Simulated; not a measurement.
Write the native input for the program that does the following.

- Task: band structure
- Functional: PBE
- Potentials or basis: built-in PAW
- Cutoff: 420 eV (not typed: the program's choice for these potentials)
- k mesh: 8 × 8 × 8
- Occupations: fermi-dirac, width 0.05 eV
- Spin: no spin polarisation
- Path: [["G", "X", "W", "K", "G", "L", "U", "W", "L", "K"], ["U", "X"]]
- Points for each segment of the path: 14

HgS:

```
Hg S
1.0
     0.00000    2.92585    2.92585
     2.92585    0.00000    2.92585
     2.92585    2.92585    0.00000
Hg S
1 1
Direct
  0.00000 0.00000 0.00000
  0.75000 0.75000 0.75000
```

Measurements of this composition are mostly on another form, of space group No. 152.

These files were run (other wordings do the same):

input.yaml

```yaml
crystal:
  lattice:
    - [0.0, 2.92585, 2.92585]
    - [2.92585, 0.0, 2.92585]
    - [2.92585, 2.92585, 0.0]
  atoms:
    - { symbol: Hg, position: [0.0, 0.0, 0.0] }
    - { symbol: S, position: [0.75, 0.75, 0.75] }
hamiltonian:
  xc: pbe
  pseudopotentials: { kind: paw }
kpoints:
  mp_grid: { grid: [8, 8, 8] }
  band_path:
    path:
      - [[0.0, 0.0, 0.0], [0.5, 0.0, 0.5], [0.5, 0.25, 0.75], [0.375, 0.375, 0.75], [0.0, 0.0, 0.0], [0.5, 0.5, 0.5], [0.625, 0.25, 0.625], [0.5, 0.25, 0.75], [0.5, 0.5, 0.5], [0.375, 0.375, 0.75]]
      - [[0.625, 0.25, 0.625], [0.5, 0.0, 0.5]]
    npoints: 14
scf:
  occupations: { method: fermi_dirac, width: 0.05 }
  n_extra_bands: 6
output:
  forces: true
  stress: true
  eigenvalues: true
  fatbands: true
```

Potentials or basis: built-in PAW.

Launch:

```console
$ dft run input.yaml --threads 2 --pin off --max-ram 5120MiB --backend cpu --events-out ev --progress --plain --runs-dir out
```

It gave:

The pressure is 4.3 GPa. The band gap on the k mesh is none (metal or under the smearing width).

Caveat: spin-orbit coupling is left out, which moves the levels of the heavy elements.

Wall time 5.8 s on 2 threads of Arm Neoverse V1 (shared host), peak memory 0.33 GiB.
